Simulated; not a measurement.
# Zone-centre phonons of AgB₂ at 15 GPa: input and output

Method: DFT PBEsol, scalar-relativistic, plane waves, PAW.

Launched with:
```bash
dft run input.yaml --threads 1 --pin off --max-ram 3072MiB --backend cpu --events-out ev --progress --plain --runs-dir out
```

Input (bare energies are in eV):
```yaml
crystal:
  lattice:
    - [2.9504904161, 0.0, 0.0]
    - [-1.475245208, 2.5551996539, 0.0]
    - [0.0, 0.0, 3.7891384874]
  atoms:
    - { symbol: Ag, position: [0.0, 0.0, 0.0] }
    - { symbol: B, position: [0.3333333333, 0.6666666667, 0.5] }
    - { symbol: B, position: [0.6666666667, 0.3333333333, 0.5] }
basis:
  ecutwfc: 420
kpoints:
  mp_grid: { grid: [18, 18, 10] }
hamiltonian:
  xc: pbesol
scf:
  occupations: { method: fermi_dirac, width: 0.15 }
output:
  eigenvalues: true
phonons:
  method: dfpt
  eigenvectors: true
```

Results section of the output:
```
--- Phonons (Γ-DFPT): 4 representative perturbations + reference, on 546 of 3240 k-points (Σ response iterations 14) ---
  k mesh reduced under 4 symmetry operations, with k and −k counted as one. Each operation leaves every solved displacement unchanged or reverses it
  ASR residual: 2.240e-4 → 0.000e0 eV/Å²; symmetrization residual: 1.791e-6 eV/Å²
  ASR residual per site (eV/Å²): 2.24e-4 6.08e-5 6.08e-5
  Γ frequencies (cm⁻¹): 0.00 0.00 0.00 65.95 65.95 376.51 535.52 633.27 633.27
  non-analytic LO–TO correction: not included (Born effective charges unavailable; polar crystals: no LO–TO splitting at Γ)
```

Time: 2.1 min on 1 thread of Arm Neoverse V1, on a shared host, peak memory 0.98 GiB.

In a metal, frequencies and elastic constants depend on the k mesh and the smearing, soft modes and shear constants most. Other phases may be more stable at this pressure.